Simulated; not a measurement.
# TaNO: do the settings matter for the field gradients?

Cell: an entry of the Crystallography Open Database (COD), atoms as given.

Space group P2_1/c (No. 14); a = 4.9900, b = 5.0500, c = 5.2000 Å, β = 99.80°.

```csv
site,Wyckoff,site symmetry,x,y,z
Ta,4e,1,0.2940,0.0460,0.2150
N,4e,1,0.4420,0.7440,0.4810
O,4e,1,0.0630,0.3280,0.3460
```

One atom of each set is listed.

Reference run. Method: Kohn–Sham DFT, PBE, plane waves and PAW, scalar-relativistic, 420 eV cutoff, Γ-centred 6×6×6 k-points, Fermi–Dirac smearing 0.02 eV.

(1) The input is changed as follows: `scf.eigensolver.kind`: not typed → davidson. What happens to V_zz (10²¹ V/m²) and η?

Results:

(1) 

| site | V_zz reference | η reference | V_zz changed | η changed |
| --- | --- | --- | --- | --- |
| Ta | -14.28 | 0.26 | -14.28 | 0.26 |
| N | 1.05 | 0.29 | 1.05 | 0.29 |
| O | -3.06 | 0.69 | -3.06 | 0.69 |

All printed values agree. Mixing, solver and start steer the path to self-consistency, not the state that is reached here. SCF iterations: 7 and 7.

On the reference run: At this cell the principal stresses reach 5 GPa in size with PBE, which can matter for small gradients. The largest force is 1.6 eV/Å, so the atoms aren't at the calculated equilibrium and relaxing them would move these values. Without spin–orbit coupling the gradients at and beside Ta can be off by some per cent, at some sites by more. With these PAW files V_zz is typically within 2 to 3 % of all-electron values, but misses above 10 % occur on Ta.

Time and hardware: of two timed runs behind this (inputs of 12 atoms), the shorter needed 13 s of wall time and the longer 16 s, on 4 threads of Arm Neoverse V1. Launch command: `dft run input.yaml --threads 4 --pin off --max-ram 8192MiB --backend cpu --events-out ev --progress --plain --runs-dir out`. The hosts were shared with other jobs. The program was a development build.
